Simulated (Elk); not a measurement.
**SnSe: computed DOS**

```cif
data_structure
_symmetry_space_group_name_H-M 'P 1'
_symmetry_Int_Tables_number 1
_cell_length_a 4.2853
_cell_length_b 4.2853
_cell_length_c 10.9907
_cell_angle_alpha 90.000
_cell_angle_beta 90.000
_cell_angle_gamma 90.000
_cell_volume 201.83
loop_
_atom_site_label
_atom_site_type_symbol
_atom_site_fract_x
_atom_site_fract_y
_atom_site_fract_z
_atom_site_occupancy
Sn1 Sn 0.50000 0.00000 0.37223 1
Sn2 Sn 0.00000 0.50000 0.62777 1
Se1 Se 0.50000 0.00000 0.61604 1
Se2 Se 0.00000 0.50000 0.38396 1
```

The runs use the primitive cell with vectors (4.285, 0.000, 0.000), (0.000, 4.285, 0.000), (0.000, 0.000, 10.991) Å, to which the k mesh refers.

Conventional cell: a = 4.285 Å, b = 4.285 Å, c = 10.991 Å, α = 90.00°, β = 90.00°, γ = 90.00°. Sn (atom 1) is surrounded by 5 Se at 2.68 to 3.03 Å. Se (atom 3) is surrounded by 5 Sn at 2.68 to 3.03 Å.

The cell is the one relaxed in the Materials Project (mp-8936), not relaxed further here; entries there can be hypothetical.

No spin–orbit coupling, which matters for the heavy atoms here.

Computed with Elk 11.2.3 with local patches, DFT, PBE, all-electron APW+lo, Dirac cores, scalar-relativistic bands.

Settings: a Γ-centred 6×6×3 k mesh, Fermi–Dirac smearing of 0.0272 eV, R·Kmax = 8 on the mean sphere radius, lmax = 10, no spin polarisation; no run of a second program bears this one out, and levels, gaps and moments can depend on Elk's basis and start.

States per eV and cell, averaged over 0.4 eV, from -6.0 to 3.9 eV, with energies (bin centres) from the valence-band top; empty bins are left out. The partial columns, the largest 3 alone, are parts inside the muffin-tin spheres by angular momentum, or the part between the spheres (interstitial), summed over atoms of an element.

| E (eV) | total | interstitial | Se p | Sn p |
| --- | --- | --- | --- | --- |
| -5.9 | 0.61 | 0.22 | 0.06 | 0.00 |
| -5.5 | 0.34 | 0.12 | 0.04 | 0.00 |
| -5.1 | 0.09 | 0.04 | 0.01 | 0.00 |
| -4.7 | 0.51 | 0.30 | 0.15 | 0.06 |
| -4.3 | 0.93 | 0.53 | 0.28 | 0.10 |
| -3.9 | 1.48 | 0.81 | 0.46 | 0.15 |
| -3.5 | 2.39 | 1.29 | 0.77 | 0.25 |
| -3.2 | 3.56 | 1.84 | 1.26 | 0.35 |
| -2.8 | 3.82 | 1.91 | 1.44 | 0.35 |
| -2.4 | 3.23 | 1.56 | 1.29 | 0.27 |
| -2.0 | 3.61 | 1.63 | 1.55 | 0.26 |
| -1.6 | 3.46 | 1.52 | 1.51 | 0.23 |
| -1.2 | 2.37 | 1.03 | 0.84 | 0.18 |
| -0.8 | 2.94 | 1.25 | 1.04 | 0.21 |
| -0.5 | 2.44 | 0.98 | 0.94 | 0.16 |
| -0.1 | 0.36 | 0.14 | 0.14 | 0.02 |
| 1.1 | 0.55 | 0.33 | 0.02 | 0.14 |
| 1.5 | 2.68 | 1.66 | 0.14 | 0.65 |
| 1.8 | 2.69 | 1.58 | 0.21 | 0.69 |
| 2.2 | 3.04 | 1.74 | 0.27 | 0.81 |
| 2.6 | 3.01 | 1.72 | 0.33 | 0.76 |
| 3.0 | 3.35 | 1.90 | 0.45 | 0.79 |
| 3.4 | 3.36 | 1.89 | 0.53 | 0.73 |
| 3.8 | 3.49 | 1.93 | 0.64 | 0.69 |

(1) Which of the resolved shells contributes most in the top eV of the valence band?

Results:

(1) Se p, with 37 % of all states there; Sn s follows with 12 %.

The Elk run behind this (4 atoms in its input) needed 4.7 min of wall time on one thread (processor not recorded).
